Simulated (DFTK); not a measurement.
# Rh (Fm-3m) in DFTK: notebook

Aim: see how the results for Rh move with the level of theory and the settings. Levels: RPBE, TASK. Tasks: equation of state, band structure.

All numbers are computed with DFTK 0.8.2; they aren't measurements. Logs are shortened: lines on timing, memory, paths and dates and some standing lists are left out, and cuts for length are marked.

### 1 The structure

It takes space group Fm-3m (No. 225, cubic). The conventional cell has a = 3.796 Å, b = 3.796 Å, c = 3.796 Å, α = 90.00°, β = 90.00°, γ = 90.00°. Rh (site symmetry m-3m) is surrounded by 12 Rh at 2.68 Å.

### 2 Equation of state, RPBE

The input, run.jl:

```julia
using DFTK
using PseudoPotentialData
using Unitful, UnitfulAtomic
using LinearAlgebra, Printf
include("save.jl")
disable_threading()

lines     = readlines("Rh.xyz")
cell_ang  = reshape(parse.(Float64, split(match(r"Lattice=\"([^\"]+)\"", lines[2])[1])), 3, 3)
lattice   = austrip(1u"Å") * cell_ang
symbols   = [Symbol(split(l)[1]) for l in lines[3:end]]
positions = [round.(cell_ang \ parse.(Float64, split(l)[2:4]); digits=9) for l in lines[3:end]]
pseudopotentials = PseudoFamily("cp2k.nc.sr.pbe.v0_1.largecore.gth")
elements = Dict(s => ElementPsp(s, pseudopotentials) for s in unique(symbols))
atoms    = [elements[s] for s in symbols]

build_model(lattice, positions; symmetries=true) =
    model_DFT(lattice, atoms, positions;
              functionals=[:gga_x_rpbe, :gga_c_pbe],
              temperature=austrip(0.05u"eV"),
              smearing=Smearing.FermiDirac(),
              symmetries)
Ecut  = 45.0  # hartree
kgrid = [9, 9, 9]
tol   = 1e-6
to_GPa = ustrip(uconvert(u"GPa", 1u"hartree/bohr^3"))

results["points"] = []
for scale in [0.94, 0.96, 0.98, 1.0, 1.02, 1.04, 1.06]
    println("\n=== scale = ", scale)
    model = build_model(cbrt(scale) * lattice, positions)
    basis = PlaneWaveBasis(model; Ecut, kgrid)
    t0 = time()
    scfres = self_consistent_field(basis;
                                   tol,
                                   nbandsalg=AdaptiveBands(model; n_bands_converge=9))
    seconds = time() - t0
    @printf "SCF: %d iterations, %.1f s\n" scfres.n_iter seconds
    forces = compute_forces_cart(scfres)
    stress = compute_stresses_cart(scfres)
    @printf "V = %.5f Å^3  F = %.8f Ha  max force = %.5f eV/Å  p = %.4f GPa\n" ustrip(auconvert(u"Å^3", model.unit_cell_volume)) scfres.energies.total ustrip(auconvert(u"eV/Å", maximum(norm, forces))) (-tr(stress) / 3 * to_GPa)
    push!(results["points"], save_scf!(scfres; forces, stress, d=Dict{String,Any}("seconds" => seconds, "n_matvec" => get(scfres, :n_matvec, 0))))
end

# third-order Birch-Murnaghan fit in x = V^(-2/3)
V = [0.94, 0.96, 0.98, 1.0, 1.02, 1.04, 1.06] * abs(det(lattice))
E = [p["total"] for p in results["points"]]
x = V .^ (-2 / 3)
c = [x .^ 0 x x .^ 2 x .^ 3] \ E
Δ = c[3]^2 - 3c[2] * c[4]
if Δ > 0
    x0 = (-c[3] + sqrt(Δ)) / 3c[4]
    B0 = 4 / 9 * x0^(7 / 2) * (2c[3] + 6c[4] * x0)
    @printf "V0 = %.4f Å^3  B0 = %.2f GPa\n" ustrip(auconvert(u"Å^3", x0^(-3 / 2))) B0 * to_GPa
end
```

The input, Rh.xyz:

```xyz
1
Lattice="0.0000000000 1.8978500000 1.8978500000 1.8978500000 0.0000000000 1.8978500000 1.8978500000 1.8978500000 0.0000000000" Properties=species:S:1:pos:R:3 pbc="T T T"
Rh     0.0000000000      0.0000000000      0.0000000000
```

Potentials or basis: cp2k.nc.sr.pbe.v0_1.largecore.gth (PBE, GTH, large core).

Started as:

```sh
julia --threads=1 run.jl  # save.jl only writes the numbers to a file and isn't shown; printed stress counts tension as positive; times include loading and compiling
```

The log of the run:

```text
=== scale = 0.94
n     Energy            log10(ΔE)   log10(Δρ)   Diag   Δtime
---   ---------------   ---------   ---------   ----   ------
  1   -21.48742794994                   -0.02    4.8    2.92s
  2   -21.80041416693       -0.50       -0.26    2.1    1.62s
  3   -21.92099498454       -0.92       -0.65    3.2    2.49s
  4   -21.93605743654       -1.82       -1.14    2.3    1.16s
  5   -21.93695763175       -3.05       -1.86    1.3    1.70s
  6   -21.93704147444       -4.08       -2.55    1.9    1.01s
  7   -21.93704244390       -6.01       -2.83    1.4    1.57s
  8   -21.93704342845       -6.01       -3.71    1.5    965ms
  9   -21.93704345338       -7.60       -4.49    2.0    1.78s
 10   -21.93704345395       -9.24       -4.76    1.9    1.15s
[... 71 further cycles ...]
  4   -21.94257188077       -1.48       -1.06    2.7    2.04s
  5   -21.94298229420       -3.39       -1.44    1.0    2.53s
  6   -21.94360967498       -3.20       -2.23    1.0    994ms
  7   -21.94361141464       -5.76       -2.47    1.3    2.06s
  8   -21.94361743480       -5.22       -3.26    1.5    994ms
  9   -21.94361754977       -6.94       -3.57    2.2    1.93s
 10   -21.94361758676       -7.43       -4.24    1.0    1.04s
 11   -21.94361758820       -8.84       -4.56    1.7    2.64s
 12   -21.94361758840       -9.69       -5.08    1.3    1.15s
 13   -21.94361758844      -10.44       -6.29    1.4    1.12s
SCF: 13 iterations, 23.9 s
V = 14.49177 Å^3  F = -21.94361759 Ha  max force = 0.00000 eV/Å  p = -13.5620 GPa
V0 = 14.5308 Å^3  B0 = 216.58 GPa
```

Run time: 3.3 min. Hardware: 1 thread of Intel Xeon 6975P-C (Granite Rapids), shared host; peak memory 1.6 GiB.

These settings aren't checked as converged: the numbers below hold their error.

What came out:

- Equilibrium volume: 14.53 Å³/atom (rough: see the caveat)
- Bulk modulus: 217 GPa (rough)

Caveat: the minimum lies near or beyond the end of the volumes run; the fit is doubtful: noisy points or a state that changes with volume; the cutoff is short for these potentials, so energies and forces aren't converged, fitted volumes are rough and the log's stress (off by 3 to 10 GPa or more in trials) isn't used; the potentials were made for another functional, which shifts forces and pressure; this set keeps more shells in the core, which shifts pressures and gaps.

### 3 Band structure, TASK

The input, run.jl:

```julia
using DFTK
using PseudoPotentialData
using Unitful, UnitfulAtomic
using LinearAlgebra, Printf
using AtomsBase
include("save.jl")
disable_threading()

cell = [[0.0, 1.89785, 1.89785],
        [1.89785, 0.0, 1.89785],
        [1.89785, 1.89785, 0.0]]u"Å"
system = periodic_system([:Rh => [0.0, 0.0, 0.0]],
                         cell; fractional=true)
lattice   = austrip.(hcat(cell_vectors(system)...))
symbols   = atomic_symbol(system, :) .|> Symbol
positions = [lattice \ austrip.(position(system, i)) for i in 1:length(system)]
pseudopotentials = Dict(:Rh => "Rh.upf")
elements = Dict(s => ElementPsp(s, pseudopotentials; rcut=10.0) for s in unique(symbols))
atoms    = [elements[s] for s in symbols]

build_model(lattice, positions; symmetries=true) =
    model_DFT(lattice, atoms, positions;
              functionals=[:mgga_x_task, :lda_c_pw],
              temperature=austrip(0.05u"eV"),
              smearing=Smearing.FermiDirac(),
              symmetries)
Ecut  = 44.0  # hartree
kgrid = [10, 10, 10]
tol   = 1e-6
to_GPa = ustrip(uconvert(u"GPa", 1u"hartree/bohr^3"))

model = build_model(lattice, positions)
basis = PlaneWaveBasis(model; Ecut, kgrid)
display(basis)
scfres = self_consistent_field(basis;
                               tol,
                               nbandsalg=AdaptiveBands(model; n_bands_converge=13),
                               solver=ScfAndersonSolver())
display(scfres.energies)
@printf "Fermi level: %.6f eV\n" ustrip(auconvert(u"eV", something(scfres.εF, NaN)))
forces = compute_forces_cart(scfres)
println("Forces (eV/Å)")
for (s, f) in zip(symbols, forces)
    @printf "%-3s %12.6f %12.6f %12.6f\n" s ustrip.(auconvert.(u"eV/Å", f))...
end
stress = compute_stresses_cart(scfres)
println("Stress (GPa)")
display(round.(stress * to_GPa; digits=4))
println("Levels at the first k-point (eV): ", round.(ustrip.(auconvert.(u"eV", scfres.eigenvalues[1][1:scfres.n_bands_converge])); digits=4))
save_scf!(scfres; forces, stress)

points = Dict("G" => [0.0, 0.0, 0.0], "K" => [0.375, 0.375, 0.75], "L" => [0.5, 0.5, 0.5], "U" => [0.625, 0.25, 0.625], "W" => [0.5, 0.25, 0.75], "X" => [0.5, 0.0, 0.5])
segments = [("G", "X", 7), ("X", "W", 4), ("W", "K", 3), ("K", "G", 7), ("G", "L", 6), ("L", "U", 4), ("U", "W", 3), ("W", "L", 5), ("L", "K", 4), ("U", "X", 3)]
kcoords = vcat([[points[a] + t * (points[b] - points[a]) for t in range(0, 1, n)] for (a, b, n) in segments]...)
bands = compute_bands(scfres, ExplicitKpoints(kcoords); n_bands=15, tol=1e-5)
for (k, ε) in zip(bands.basis.kpoints, bands.eigenvalues)
    @printf "%d %8.4f %8.4f %8.4f " k.spin k.coordinate...
    println(join([@sprintf("%9.4f", e) for e in ustrip.(auconvert.(u"eV", ε .- scfres.εF))]))
end
results["band_energies"] = rows(bands.eigenvalues); results["band_kpoints"] = rows(kcoords)
```

Potentials or basis: in-house norm-conserving set (r2SCAN, scalar relativistic).

Started as:

```sh
julia --threads=1 run.jl  # save.jl only writes the numbers to a file and isn't shown; printed stress counts tension as positive; times include loading and compiling
```

Wall time 2.9 min (1 thread of Intel Xeon 6975P-C (Granite Rapids), shared host); peak memory 1.7 GiB.

Results (log left out):

```yaml
Free_energy: -3118.4539 eV
Pressure: 1.5 GPa
Band_gap_on_the_k_mesh: none (metal or under the smearing width)
```

Levels at the corners of the path, in eV from the Fermi level:
| point | band 6 | band 7 | band 8 | band 9 | band 10 | band 11 |
| --- | --- | --- | --- | --- | --- | --- |
| Γ | -3.38 | -3.38 | -3.38 | -1.13 | -1.13 | 17.50 |
| X | -6.53 | 0.53 | 1.04 | 1.04 | 3.78 | 13.51 |
| W | -4.15 | -4.15 | -1.36 | 1.05 | 10.71 | 10.71 |
| K | -5.21 | -2.24 | -0.80 | 0.38 | 8.75 | 9.57 |
| Γ | -3.38 | -3.38 | -3.38 | -1.13 | -1.13 | 17.50 |
| L | -3.48 | -3.48 | 0.58 | 0.58 | 1.03 | 9.48 |
| U | -5.21 | -2.24 | -0.80 | 0.38 | 8.75 | 9.57 |
| W | -4.15 | -4.15 | -1.36 | 1.05 | 10.71 | 10.71 |
| L | -3.48 | -3.48 | 0.58 | 0.58 | 1.03 | 9.48 |
| K | -5.21 | -2.24 | -0.80 | 0.38 | 8.75 | 9.57 |
| U | -5.21 | -2.24 | -0.80 | 0.38 | 8.75 | 9.57 |
| X | -6.53 | 0.53 | 1.04 | 1.04 | 3.78 | 13.51 |

Caveat: the potentials were made for another functional, which shifts forces and pressure.

### 4 The reference run

An earlier run on the cell as given: functional PBE; potentials or basis dojo.nc.sr.pbe.v0_4_1.standard.upf (PBE); cutoff 1197 eV; k mesh 12 × 12 × 12; occupations fermi-dirac, width 0.05 eV; no spin polarisation.

- Pressure: 7.5 GPa
- Band gap on the k mesh: none (metal or under the smearing width)
